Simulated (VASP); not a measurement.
# RbCl (Pm-3m) in VASP: single point with r2SCAN

Aim: the single point of RbCl with r2SCAN.

All numbers are computed with VASP 6.6.1; they aren't measurements. Logs are shortened: lines on timing, memory, paths and dates and some standing lists are left out, and cuts for length are marked.

### 1 Starting point

Symmetry: Pm-3m, No. 221, cubic system. The conventional cell has a = 3.936 Å, b = 3.936 Å, c = 3.936 Å, α = 90.00°, β = 90.00°, γ = 90.00°. Rb (site symmetry m-3m) has 8 Cl at 3.41 Å as nearest neighbours. Cl (site symmetry m-3m) has 8 Rb at 3.41 Å as nearest neighbours.

Measurements of this composition are mostly on another form, of space group No. 225.

### 2 Single point, r2SCAN

Input file POSCAR:

```
RbCl
1.0
    3.9359705100      0.0000000000      0.0000000000
    0.0000000000      3.9359705100      0.0000000000
    0.0000000000      0.0000000000      3.9359705100
Rb Cl
1 1
Direct
    0.0000000000      0.0000000000      0.0000000000
    0.5000000000      0.5000000000      0.5000000000
```

Input file INCAR.step1:

```
PREC = Accurate ; ENCUT = 520
ISMEAR = 0 ; SIGMA = 0.1
LREAL = False ; LASPH = True
NELM = 60 ; NBANDS = 15
GGA = PE ; ALGO = Normal
EDIFF = 1E-4 ; LWAVE = True
LCHARG = False
```

Input file INCAR.step2:

```
PREC = Accurate ; ENCUT = 520
EDIFF = 1E-6 ; ISMEAR = 0
SIGMA = 0.1 ; LREAL = False
LASPH = True ; NELM = 60
ALGO = Normal ; ISIF = 2
LWAVE = False ; LCHARG = True
METAGGA = R2SCAN ; LMIXTAU = True
LELF = True ; LVHAR = True
NBANDS = 15 ; ISTART = 1
```

Input file KPOINTS:

```
regular mesh
0
Gamma
  4 4 4
```

Potentials or basis: VASP PAW PBE potentials, release 64 (Rb_sv, Cl).

Command:

```sh
cat potpaw_PBE.64/Rb_sv/POTCAR potpaw_PBE.64/Cl/POTCAR > POTCAR
cp INCAR.step1 INCAR
mpirun -np 1 vasp_std > vasp.out
cp INCAR.step2 INCAR
mpirun -np 1 vasp_std > vasp.out
```

OUTCAR:

```text
PREC = Accurate
   ENCUT = 520
   EDIFF = 1E-6
   ISMEAR = 0
   LREAL = False
   LASPH = True
   NELM = 60
   ISIF = 2
   METAGGA = R2SCAN
   ISTART = 1

 ion  position               nearest neighbor table
   1  0.000  0.000  0.000-   2 3.41   2 3.41   2 3.41   2 3.41   2 3.41   2 3.41   2 3.41   2 3.41

   2  0.500  0.500  0.500-   1 3.41   1 3.41   1 3.41   1 3.41   1 3.41   1 3.41   1 3.41   1 3.41

  LATTYP: Found a simple cubic cell.
 ALAT       =     3.9359705100

  Lattice vectors:

 A1 = (   3.9359705100,   0.0000000000,   0.0000000000)
 A2 = (   0.0000000000,   3.9359705100,   0.0000000000)
 A3 = (   0.0000000000,   0.0000000000,   3.9359705100)

Analysis of symmetry for initial positions (statically):
=====================================================================
 Subroutine PRICEL returns:
 Original cell was already a primitive cell.

 Routine SETGRP: Setting up the symmetry group for a
 simple cubic supercell.

 Subroutine GETGRP returns: Found 48 space group operations
 (whereof 48 operations were pure point group operations)
 out of a pool of 48 trial point group operations.

The static configuration has the point symmetry O_h .

Analysis of symmetry for dynamics (positions and initial velocities):
=====================================================================
 Subroutine PRICEL returns:
 Original cell was already a primitive cell.

 Routine SETGRP: Setting up the symmetry group for a
 simple cubic supercell.

 Subroutine GETGRP returns: Found 48 space group operations
 (whereof 48 operations were pure point group operations)
 out of a pool of 48 trial point group operations.

The dynamic configuration has the point symmetry O_h .

 Subroutine INISYM returns: Found 48 space group operations
 (whereof 48 operations are pure point group operations),
 and found     1 'primitive' translations

----------------------------------------------------------------------------------------

                                     Primitive cell

  volume of cell :      60.9755

  direct lattice vectors                    reciprocal lattice vectors
     3.935970510  0.000000000  0.000000000     0.254066944  0.000000000  0.000000000
     0.000000000  3.935970510  0.000000000     0.000000000  0.254066944  0.000000000
     0.000000000  0.000000000  3.935970510     0.000000000  0.000000000  0.254066944

  length of vectors
     3.935970510  3.935970510  3.935970510     0.254066944  0.254066944  0.254066944

  position of ions in fractional coordinates (direct lattice)
     0.000000000  0.000000000  0.000000000
     0.500000000  0.500000000  0.500000000

  ion indices of the primitive-cell ions
   primitive index   ion index
                 1           1
                 2           2

----------------------------------------------------------------------------------------

 KPOINTS: regular mesh

Automatic generation of k-mesh.
 Grid dimensions read from file:
 generate k-points for:    4    4    4

 Generating k-lattice:

  Cartesian coordinates                     Fractional coordinates (reciprocal lattice)
     0.063516736  0.000000000  0.000000000     0.250000000  0.000000000  0.000000000
     0.000000000  0.063516736  0.000000000     0.000000000  0.250000000  0.000000000
     0.000000000  0.000000000  0.063516736     0.000000000  0.000000000  0.250000000

  Length of vectors
     0.063516736  0.063516736  0.063516736

  Shift w.r.t. Gamma in fractional coordinates (k-lattice)
     0.000000000  0.000000000  0.000000000

 Subroutine IBZKPT returns following result:
 ===========================================

 Found     10 irreducible k-points:

 Following reciprocal coordinates:
            Coordinates               Weight
  0.000000  0.000000  0.000000      1.000000
  0.250000  0.000000  0.000000      6.000000
  0.500000  0.000000  0.000000      3.000000
  0.250000  0.250000  0.000000     12.000000
  0.500000  0.250000  0.000000     12.000000
  0.500000  0.500000  0.000000      3.000000
  0.250000  0.250000  0.250000      8.000000
  0.500000  0.250000  0.250000     12.000000
  0.500000  0.500000  0.250000      6.000000
  0.500000  0.500000  0.500000      1.000000
   k-points           NKPTS =     10   k-points in BZ     NKDIM =     10   number of bands    NBANDS=     15
   number of dos      NEDOS =    301   number of ions     NIONS =      2
   total plane-waves  NPLWV =  27000
   dimension x,y,z NGX =    30 NGY =   30 NGZ =   30
   dimension x,y,z NGXF=    60 NGYF=   60 NGZF=   60
   ions per type =               1   1
   NGX,Y,Z   is equivalent  to a cutoff of  12.67, 12.67, 12.67 a.u.
   NGXF,Y,Z  is equivalent  to a cutoff of  25.34, 25.34, 25.34 a.u.
 SYSTEM =  unknown system
   PREC   = accura    normal or accurate (medium, high low for compatibility)
   ISTART =      1    job   : 0-new  1-cont  2-samecut
   ICHARG =      0    charge: 1-file 2-atom 10-const
   ISPIN  =      1    spin polarized calculation?
   LNONCOLLINEAR =      F non collinear calculations
   LSORBIT =      F    spin-orbit coupling
   LASPH  =      T    aspherical Exc in radial PAW
   ENCUT  =  520.0 eV  38.22 Ry    6.18 a.u.   7.32  7.32  7.32*2*pi/ulx,y,z
   NELM   =     60;   NELMIN=  2; NELMDL=  0     # of ELM steps
   EDIFF  = 0.1E-05   stopping-criterion for ELM
   LREAL  =      F    real-space projection
   EDIFFG = 0.1E-04   stopping-criterion for IOM
   NSW    =      0    number of steps for IOM
   IBRION =     -1    ionic relax: 0-MD 1-quasi-New 2-CG
   NFREE  =      0    steps in history (QN), initial steepest desc. (CG)
   ISIF   =      2    stress and relaxation
   ISYM   =      2    0-nonsym 1-usesym 2-fastsym
   POTIM  = 0.5000    time-step for ionic-motion
   TEBEG  =    0.0;   TEEND  =   0.0 temperature during run
   PSTRESS=    0.0 pullay stress
   NELECT =      16.0000    total number of electrons
   NUPDOWN=      -1.0000    fix difference up-down
   EMIN   =  10.00;   EMAX   =-10.00  energy-range for DOS
   EFERMI =   0.00;   METHOD = LEGACY
   ISMEAR =     0;   SIGMA  =   0.10  broadening in eV -4-tet -1-fermi 0-gaus
   EFERMI_NEDOS =   21; number of points for ismear=-14 and -15
   IALGO  =     38    algorithm
   IMIX   =      4    mixing-type and parameters
     AMIX     =   0.40;   BMIX     =  1.00
     AMIX_MAG =   1.60;   BMIX_MAG =  1.00
  volume/ion in A,a.u.               =      30.49       205.74
  Fermi-wavevector in a.u.,A,eV,Ry     =   1.048085  1.980593 14.945745  1.098481
  Thomas-Fermi vector in A             =   2.182992
   LORBIT       =      0    0 simple, 1 ext, 2 COOP (PROOUT), +10 PAW based schemes
   METAGGA = R2SCAN    functional components
   LHFCALC =     F    Hartree Fock is set to
   AEXX    =    0.0000 exact exchange contribution
   IVDW    =     0    specifies the selected vdW correction
   LEPSILON=     F    determine dielectric tensor
   LRPA    =     F    only Hartree local field effects (RPA)
 non-spin polarized calculation
 Gauss-broadening in eV      SIGMA  =   0.10
  energy-cutoff  :      520.00
  volume of cell :       60.98
 maximum number of plane-waves:      1666
 NGX is ok and might be reduce to    30
   NGX = 15   NGY = 15   NGZ = 15

 number of electron      15.9999996 magnetization

 Free energy of the ion-electron system (eV)
  ---------------------------------------------------
  ext. energy  EPLUGINS =         0.00000000
  ---------------------------------------------------
  free energy    TOTEN  =       -24.34214058 eV

  energy without entropy =      -24.34214058  energy(sigma->0) =      -24.34214058

 E-fermi :  -0.7128     XC(G=0):  -8.5933

 val. band max:       -1.1442852124   @ k =   0.5000   0.5000   0.0000
 cond. band min:       4.6062550631   @ k =   0.0000   0.0000   0.0000
 fundamental gap:      5.7505402756
 Fermi energy:        -0.7127661046

 k-point     1 :       0.0000    0.0000    0.0000
  band No.  band energies     occupation
      1     -26.4518      2.00000
      2     -14.0904      2.00000
      3      -9.8232      2.00000
      4      -9.8232      2.00000
      5      -9.8232      2.00000
      6      -1.2372      2.00000
      7      -1.2372      2.00000
      8      -1.2372      2.00000
      9       4.6063      0.00000
     10       5.6524      0.00000
     11       5.6524      0.00000
     12      10.6597      0.00000
     13      10.6597      0.00000
     14      10.6597      0.00000
     15      13.5474      0.00000

 k-point     2 :       0.2500    0.0000    0.0000
  band No.  band energies     occupation
      1     -26.4335      2.00000
      2     -14.0981      2.00000
      3      -9.9382      2.00000
      4      -9.7886      2.00000
      5      -9.7886      2.00000
      6      -2.0221      2.00000
      7      -1.2891      2.00000
      8      -1.2891      2.00000
      9       5.9123      0.00000
     10       6.1544      0.00000
     11       6.9085      0.00000
     12      10.3792      0.00000
     13      10.3792      0.00000
     14      11.0501      0.00000
     15      11.2471      0.00000

 k-point     3 :       0.5000    0.0000    0.0000
  band No.  band energies     occupation
      1     -26.4151      2.00000
      2     -14.1102      2.00000
      3     -10.0348      2.00000
      4      -9.7534      2.00000
      5      -9.7534      2.00000
      6      -2.6486      2.00000
      7      -1.3438      2.00000
      8      -1.3438      2.00000
      9       7.0282      0.00000
     10       7.7549      0.00000
     11       7.9494      0.00000
     12       9.3658      0.00000
     13      10.3650      0.00000
     14      10.3650      0.00000
     15      11.6164      0.00000
[... 91 lines left out ...]
 k-point     9 :       0.5000    0.5000    0.2500
  band No.  band energies     occupation
      1     -26.3664      2.00000
      2     -13.8353      2.00000
      3     -10.2077      2.00000
      4     -10.2077      2.00000
      5      -9.9315      2.00000
      6      -2.1805      2.00000
      7      -2.1805      2.00000
      8      -1.8150      2.00000
      9       7.1002      0.00000
     10       7.9202      0.00000
     11       8.5581      0.00000
     12       8.5581      0.00000
     13      10.7353      0.00000
     14      10.7353      0.00000
     15      12.9646      0.00000

 k-point    10 :       0.5000    0.5000    0.5000
  band No.  band energies     occupation
      1     -26.3507      2.00000
      2     -13.7750      2.00000
      3     -10.1444      2.00000
      4     -10.1444      2.00000
      5     -10.1444      2.00000
      6      -2.3681      2.00000
      7      -2.3681      2.00000
      8      -2.3681      2.00000
      9       9.2558      0.00000
     10       9.2558      0.00000
     11       9.2558      0.00000
     12       9.4122      0.00000
     13       9.4122      0.00000
     14       9.4122      0.00000
     15      13.0601      0.00000

------------------------ aborting loop because EDIFF is reached ----------------------------------------

  FORCE on cell =-STRESS in cart. coord.  units (eV):
  Direction    XX          YY          ZZ          XY          YZ          ZX
  --------------------------------------------------------------------------------------
  -------------------------------------------------------------------------------------
  Total       -0.0174801     -0.0174801     -0.0174801     -0.0000000      0.0000000      0.0000000
  in kB       -0.4593032     -0.4593032     -0.4593032     -0.0000000      0.0000000      0.0000000
  external PRESSURE =      -0.4593032 kB  Pullay stress =       0.0000000 kB

 VOLUME and BASIS-vectors are now :
 -----------------------------------------------------------------------------
  energy-cutoff  :      520.00
  volume of cell :       60.98
      direct lattice vectors                 reciprocal lattice vectors
     3.935970510  0.000000000  0.000000000     0.254066944  0.000000000  0.000000000
     0.000000000  3.935970510  0.000000000     0.000000000  0.254066944  0.000000000
     0.000000000  0.000000000  3.935970510     0.000000000  0.000000000  0.254066944

 POSITION                                       TOTAL-FORCE (eV/Angst)
 -----------------------------------------------------------------------------------
      0.00000      0.00000      0.00000         0.000000      0.000000      0.000000
      1.96799      1.96799      1.96799         0.000000      0.000000      0.000000
 -----------------------------------------------------------------------------------
    total drift:                                0.000000      0.000000     -0.000000

  FREE ENERGIE OF THE ION-ELECTRON SYSTEM (eV)
  ---------------------------------------------------
  free  energy   TOTEN  =       -24.3421405820 eV

  energy  without entropy=      -24.3421405820  energy(sigma->0) =      -24.34214058
```

It took 23 s on 1 thread of AMD EPYC 9R45 (Zen 5), shared host; peak memory 0.14 GiB.

What came out:

```yaml
Free_energy: -24.3421 eV
Pressure: 0.0 GPa
Band_gap_on_the_k_mesh: 5.75 eV, indirect (least direct gap 5.84 eV)
```

Levels at points of the mesh, in eV from the valence-band top:
```
           k point  band 6  band 7  band 8  band 9  band 10  band 11
(0.00, 0.00, 0.00)   -0.09   -0.09   -0.09    5.75     6.80     6.80
(0.50, 0.00, 0.00)   -1.50   -0.20   -0.20    8.17     8.90     9.09
(0.50, 0.50, 0.00)   -0.85   -0.85    0.00    6.86     7.64     9.60
(0.50, 0.50, 0.50)   -1.22   -1.22   -1.22   10.40    10.40    10.40
```

Caveat: the PAW data sets were made with another functional, which shifts forces and pressure a little. r2SCAN opens gaps a little over a GGA but as a rule still falls short of measured ones.
